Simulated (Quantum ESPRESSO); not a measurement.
**BeTe: single point with PBE0**

BeTe:

```
Te Be
1.0
     0.00000    2.77000    2.77000
     2.77000    0.00000    2.77000
     2.77000    2.77000    0.00000
Te Be
1 1
Cartesian
  4.1550 4.1550 4.1550
  0.0000 0.0000 0.0000
```

```
Program             : Quantum ESPRESSO 7.5
Task                : single point
Functional          : PBE0
Potentials or basis : SG15 PBE 1.2
Cutoff              : 952 eV
Density cutoff      : 3810 eV
k mesh              : 6 × 6 × 6
Occupations         : fixed
Spin                : no spin polarisation
```

| Property | Result |
| --- | --- |
| Band gap on the k mesh | 3.50 eV, indirect (least direct gap 5.42 eV) |

Levels at points of the mesh, in eV from the valence-band top:
```tsv
k point	band 6	band 7	band 8	band 9	band 10	band 11	band 12	band 13	band 14
(0.00, 0.00, 0.00)	-36.51	-13.80	0.00	0.00	0.00	5.42	5.42	5.42	6.02
(0.00, 0.00, -0.50)	-36.51	-12.17	-6.38	-1.29	-1.29	5.04	6.47	6.47	9.86
(0.00, -0.50, -0.50)	-36.51	-11.57	-5.86	-3.04	-3.04	3.50	4.38	12.36	12.36
```

It took 27 min on 4 MPI ranks on Intel(R) Xeon(R) Processor @ 2.50GHz (Skylake/Cascade Lake), on a shared host, peak memory 4 GiB a rank.

Caveat: spin-orbit coupling is left out, which moves the levels of the heavy elements. A k mesh can miss the band edges.
